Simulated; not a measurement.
# NbRh: how the axes shrink under pressure

NbRh, P4/mmm, a = 2.827 Å, c = 3.834 Å. The structure is a COD entry; whether it is the stable form wasn't checked. The program: PBEsol, PAW, 420 eV, Γ-centred 14×14×12 mesh on 2 atoms, Gaussian smearing 0.10 eV; no spin polarisation. Cell and atoms are relaxed at each pressure, and no other structure is tried, so the rows at high pressure may lie past a change of phase. y = 100 ln(c/c0) with c0 = 3.8342 Å, so nearly a change in per cent. The pressures are the targets, met within 0.03 GPa.

```tsv
P (GPa)	y	100 ln(a/a0)
-1.0	?	?
0.0	0.00	0.00
1.0	-0.11	-0.15
4.0	-0.42	-0.59
12.0	-1.20	-1.65
25.0	-2.31	-3.13
50.0	-4.00	-5.49
90.0	-5.98	-8.41
```

Problem. Fit y = c1 P + c2 P² to the other rows, give the linear compressibility along c, and predict the missing y.

Solution. Least squares on the rows shown. y = −0.1001 P + 0.0003756 P². The linear compressibility along c is −c1/100 = 1.00 per TPa, against 1.35 along a from the same fit to the last column (its missing entry is 0.16): the crystal is softer along a at low pressure. The runs next to zero pressure give 1.09 and 1.53, so a parabola over the whole range misstates the start. With a term in P³ added, the coefficient of P becomes -0.1078, 8 % more, which shows how far this figure hangs on the form. At P = -1.0 the fit asked for gives 0.10. The run gave 0.11, so the fit is 0.01 too low, within the rms miss on the fitted rows (0.04): the form describes this series only roughly.

The mesh isn't the same in all rows (14×14×12, 16×16×12).

Cost: 8 of the runs behind this (inputs of 2 atoms) needed 30 to 46 s of wall time each (median 36 s), on one thread of Arm Neoverse V1 (where recorded). Of these: PBEsol cell relaxation, 46 s. Launch command of the longest: `dft run input.yaml --threads 1 --pin off --max-ram 3072MiB --backend cpu --events-out ev --progress --plain --runs-dir out`. Some hosts were shared, so the times are rough. The program was a development build.
